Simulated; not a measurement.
## EuS: the effect of functional

The system is EuS.

```
Eu S
1.0
     0.00000    3.01770    3.01770
     3.01770    0.00000    3.01770
     3.01770    3.01770    0.00000
Eu S
1 1
Direct
  0.00000 0.00000 0.00000
  0.50000 0.50000 0.50000
```

The cell isn't the ideal one: volume scaled by 1.04.

Alike in all runs:

| Quantity | Value |
| --- | --- |
| Program | unnamed code |
| Task | single point |
| Potentials or basis | all-electron LAPW, scalar-relativistic |
| Cutoff | 201 eV (chosen from the basis error) |
| Basis error allowed | 0.001 eV/atom |
| k mesh | 8 × 8 × 8 |
| Occupations | fermi-dirac, width 0.05 eV |
| Spin | collinear spin, ferromagnetic start |
| Starting moments | [7.0, 0.0] μB |

| functional | pressure (GPa) | moment (μB) |
| --- | --- | --- |
| LDA | -8.4 | 6.98 |
| PBEsol | ? | ? |
| r2SCAN | -3.6 | 7.00 |

Problem. What does the run with functional PBEsol give?

Solution. Pressure -6.6 GPa; moment 6.99 μB.

Caveats: an open f shell can end in a state above the lowest; a cell with one magnetic atom can't hold antiferromagnetic order, which such compounds often take.

Runs at the PBE level aren't shown here.

Wall-clock times with 2 atoms in the input: LDA single point, 8.3 s; PBEsol single point, 9.2 s; r2SCAN single point, 20 s. They ran on 2 threads of Intel Xeon Platinum 8488C (Sapphire Rapids). The times give a sense of scale, and aren't a controlled comparison. The hosts were shared, so the times are rough. The program was a development build.
